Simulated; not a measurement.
Level of theory: DFT PBE, scalar-relativistic, plane waves, PAW.

Cutoff 420 eV; k points 8×8×8 on the computed 2-atom cell (Γ-centred); Gaussian smearing, width 0.02 eV; no spin polarisation.

Structure with the computed forces (eV/Å) in the last three columns:

```xyz
2
Lattice="0.0000 2.6191 3.0581 2.7703 0.0000 3.0581 2.7703 2.6191 0.0000" Properties=species:S:1:pos:R:3:forces:R:3 pbc="T T T" pressure_GPa=3.63
Tl    0.1604    0.0000    0.0000   -0.2730    0.0000    0.0000
F     2.6099    2.6191    3.0581    0.2730    0.0000    0.0000
```

Stress tensor (GPa, compression positive):

```
 5.18  0.00  0.00
 0.00  5.78  0.00
 0.00  0.00 -0.06
```

Spin–orbit coupling is left out, which can shift energies with elements as heavy as these.

The PBE single point behind this (2 atoms in its input) took 9.1 s on one thread (processor not recorded). The program was a development build.
